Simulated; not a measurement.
## Li$_{3}$Au (Fm-3m) under several functionals

Plane-wave DFT with scalar-relativistic PAW potentials. The same structure was relaxed (cell and atoms, symmetry kept) in separate runs at each level. No spin polarisation.

Task: How do the levels LDA, PBE, PBEsol, r2SCAN compare?

Result:
| level | cutoff (eV) | k mesh | V (Å³/atom) | a (Å) |
| --- | --- | --- | --- | --- |
| LDA | 420 | 12×12×12 | 14.171 | 6.098 |
| PBEsol | 420 | 12×12×12 | 15.028 | 6.218 |
| r2SCAN | 500 | 12×12×12 | 15.305 | 6.256 |
| PBE | 420 | 12×12×12 | 15.600 | 6.296 |

The usual order of volumes, LDA < PBEsol < PBE, holds here (14.171, 15.028, 15.600 Å³/atom). As a rule LDA overbinds; PBEsol, built on the gradient expansion of slowly varying densities, lies between LDA and PBE; PBE's stronger gradient term for exchange weakens bonds. r2SCAN lies 1.9 % under PBE in volume.

Spin–orbit coupling is left out, which can shift energies with elements as heavy as these.

Cost: 4 timed runs behind this (inputs of 4 atoms) took 6.2 to 86 s of wall time each, on one thread of various AMD EPYC and Arm Neoverse processors. The hosts were shared, and the program was a development build.
